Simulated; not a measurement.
**SnS₂: Hf on a Sn site**

These are results of DFT PBE, scalar-relativistic, plane waves, PAW, not measurements. Run with 420 eV cutoff, 2×2×2 k-mesh, shifted by half a step, Gaussian smearing of 0.01 eV, collinear spin in charge +1, -1 alone.

Host crystal, relaxed:

```
Sn S
1.0
     3.70312    0.00000    0.00000
    -1.85156    3.20700    0.00000
     0.00000    0.00000    6.82768
Sn S
1 2
Direct
  0.00000 0.00000 0.00000
  0.33333 0.66667 0.21645
  0.66667 0.33333 0.78355
```

Supercell of 48 atoms, rows in host cell vectors: -3 -1 -1; 1 3 1; 3 1 -1. Atoms relax at the host's cell, keeping the symmetry that the supercell leaves at the site. The cell is small, so energies carry finite-size errors of tenths of an eV. The host's Kohn–Sham gap is 1.53 eV.

Spin-orbit coupling is left out, which matters for the bands and energies of heavy elements. Starting moments were lost in some runs.

Defect: Hf on a Sn site at (0.000, 0.000, 0.000) of the host cell, charge -1.

Question: Give the relaxed supercell.

Answer:
```xyz
48
Lattice="-9.2578 -3.2070 -6.8277 -1.8516 9.6210 6.8277 9.2578 3.2070 -6.8277" Properties=species:S:1:pos:R:3 pbc="T T T"
Hf   -3.7031    0.0000   -6.8277
Sn   -5.5543    3.2067   -0.0096
Sn   -7.4016    6.4221    0.0000
Sn   -0.0067   -0.0015   -6.8279
Sn   -0.0004    0.0002    0.0096
Sn   -1.8562    3.1989   -6.8277
Sn   -1.8506    3.2087    0.0000
Sn   -3.7051    6.4206   -0.0002
Sn    1.8520    3.2068   -6.8373
Sn    1.8583    3.2085    0.0002
Sn    0.0000    6.4140   -6.8277
Sn    0.0000    6.4140    0.0000
Sn    5.5547    3.2070   -6.8277
Sn    3.7051    6.4074    0.0002
Sn    1.8506    9.6193    0.0000
Sn    5.5543    9.6213    0.0096
S    -3.7046    2.1150   -5.3539
S    -5.5536    5.3445    1.4793
S    -5.5355   -1.0562   -5.3539
S     0.0009    2.1373   -5.3483
S    -9.2729   -1.0641   -5.3457
S    -1.8389    5.3533   -5.3464
S    -1.8458    5.3339    1.4816
S    -3.7235    8.5638    1.4740
S     1.8511    5.3453   -5.3526
S    -7.4054    2.1375   -5.3441
S    -0.0009    8.5369   -5.3464
S     0.0125    8.5526    1.4816
S     5.5576    5.3504   -5.3499
S    -5.5664    5.3556   -5.3457
S     3.6999    2.1327   -5.3499
S    -3.7063    8.5538   -5.3372
S    -1.8483    1.0743   -1.4778
S     5.5536    7.4835   -1.4793
S     3.7002   10.6846   -1.4778
S     1.8506    1.0697   -1.4793
S     1.8666    1.0641   -8.3096
S    -0.0125    4.2754   -1.4816
S     0.0009    4.2911   -8.3090
S     7.4068   10.6897   -1.4750
S     3.7235    4.2642   -1.4740
S     3.7063    4.2742   -8.3181
S     1.8458    7.4941   -1.4816
S    -7.4189    4.2677   -1.4813
S    -1.8707    1.0562   -8.3015
S    -3.6914    4.2654   -1.4819
S    -5.5532    7.5060   -1.4738
S    -1.8524    7.4835   -1.4836
```
Around the defect: 6 S at 2.58 Å. The run ended with a moment of 0.00 μB, which may not be the ground spin state.

Wall time of the runs with 48 atoms in the input, where recorded: PBE single point, 53 s on 4 threads of Arm Neoverse V1; PBE relaxation (3 runs), 2 to 6.8 min each on 4 threads of Arm Neoverse V2. Launch command of the longest: `dft run input.yaml --threads 4 --pin off --max-ram 10240MiB --backend cpu --events-out ev --progress --plain --runs-dir out`. This isn't a like-for-like benchmark. The machines were shared, and the program was a development build.
